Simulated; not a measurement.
Crystal: Te2Ru.

```
Te Ru
1.0
     5.29150    0.00000    0.00000
     0.00000    6.40430    0.00000
     0.00000    0.00000    4.01180
Te Ru
4 2
Direct
  0.28190 0.86760 0.50000
  0.71810 0.13240 0.50000
  0.78190 0.63240 0.00000
  0.21810 0.36760 0.00000
  0.50000 0.50000 0.50000
  0.00000 0.00000 0.00000
```

```yaml
Program: an electronic-structure code
Task: single point
Functional: PBE
Potentials_or_basis: built-in PAW
Cutoff: "420 eV (not typed: the program's choice for these potentials)"
k_mesh: 5 × 4 × 7
Occupations: fermi-dirac, width 0.05 eV
Spin: no spin polarisation
```

On this cell: pressure 3.9 GPa; largest force 0.181 eV/Å; band gap on the k mesh 0.38 eV, indirect (least direct gap 1.14 eV).

The same run follows on a disturbed copy (atoms moved at random, drawn with an rms of 0.05 Å):

```
Te Ru
1.0
     5.29150    0.00000    0.00000
     0.00000    6.40430    0.00000
     0.00000    0.00000    4.01180
Te Ru
4 2
Direct
  0.27518 0.87643 0.49871
  0.71311 0.13575 0.50167
  0.77639 0.63801 0.99922
  0.21857 0.36282 0.98928
  0.49981 0.49268 0.51938
  0.00120 0.00780 0.99498
```

What changes?

The energy moves by +28.0 meV/atom; pressure 4.7 GPa; largest force 1.846 eV/Å; band gap on the k mesh 0.30 eV, indirect (least direct gap 0.93 eV).

Forces on the atoms (eV/Å):
```
Te   0.243 -0.833 -0.047
Te   0.462 -0.087 -0.156
Te   0.143 -0.243  0.498
Te   0.005  0.587  0.966
Ru  -0.264  1.175 -1.399
Ru  -0.589 -0.599  0.138
```

Stress tensor (GPa, compression positive):
```
 4.46  0.83 -0.43
 0.83  4.86 -0.25
-0.43 -0.25  4.78
```

Caveats: odd divisions of the mesh miss points on the zone boundary, where band edges often lie, so the gap on the mesh can be too wide; spin-orbit coupling is left out, which moves the levels of the heavy elements.

A k mesh can miss the band edges.

Run times: of two timed runs behind this (PBE single point; inputs of 6 atoms), the shorter took 14 s of wall time and the longer 36 s, on 2 threads of Intel Xeon at 2.7 GHz. Launch command: `dft run input.yaml --threads 2 --pin off --max-ram 5120MiB --backend cpu --events-out ev --progress --plain --runs-dir out`. The hosts were shared, and the program was a development build.
